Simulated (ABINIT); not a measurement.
**YSi: single point with LDA**

YSi:

```
CELL_PARAMETERS angstrom
2.14330 -5.28377 0.00000
2.14330 5.28377 0.00000
0.00000 0.00000 3.83365
ATOMIC_POSITIONS crystal
Y 0.85937 0.14063 0.25000
Y 0.14063 0.85937 0.75000
Si 0.57552 0.42448 0.25000
Si 0.42448 0.57552 0.75000
```

The cell is a database's computed one.

```yaml
Program: ABINIT 10.8.3 (patched build)
Task: single point
Functional: LDA
Potentials_or_basis: JTH PAW LDA v2.0
Cutoff: 408 eV
k_mesh: 6 × 6 × 6
Occupations: fermi-dirac, width 0.05 eV
Spin: no spin polarisation
Fine-grid_cutoff: 816.342 eV
```

The largest force is 0.121 eV/Å, the band gap on the k mesh is none (metal or under the smearing width) and the valence electrons inside the program's atomic spheres are Y 8.09; Si 1.53.

Forces in eV/Å, atoms in the order of the input:
```
Y    0.000 -0.121  0.000
Y    0.000  0.121  0.000
Si   0.000 -0.031  0.000
Si   0.000  0.031  0.000
```

Levels at points of the mesh, in eV from the Fermi level:
```
           k point  band 12  band 13  band 14  band 15  band 16  band 17  band 18  band 19
(0.00, 0.00, 0.00)    -2.30    -1.60    -1.23     0.24     0.77     1.75     2.57     2.60
(0.50, 0.00, 0.00)    -2.79    -2.28    -1.67     0.43     0.84     1.33     2.27     2.42
(0.50, 0.50, 0.00)    -1.95    -1.81    -1.06    -0.65     1.41     1.78     2.03     2.33
(0.00, 0.00, 0.50)    -2.92    -2.07    -2.07    -0.94    -0.94     2.94     2.94     3.55
(0.50, 0.00, 0.50)    -3.08    -2.18    -2.18    -0.36    -0.36     3.07     3.07     3.54
(0.50, 0.50, 0.50)    -3.80    -1.62    -1.62    -0.02    -0.02     1.55     1.55     2.03
```

It took 61 s on 1 thread of Intel(R) Xeon(R) 6975P-C (Granite Rapids), on a shared host, peak memory 0.14 GiB.
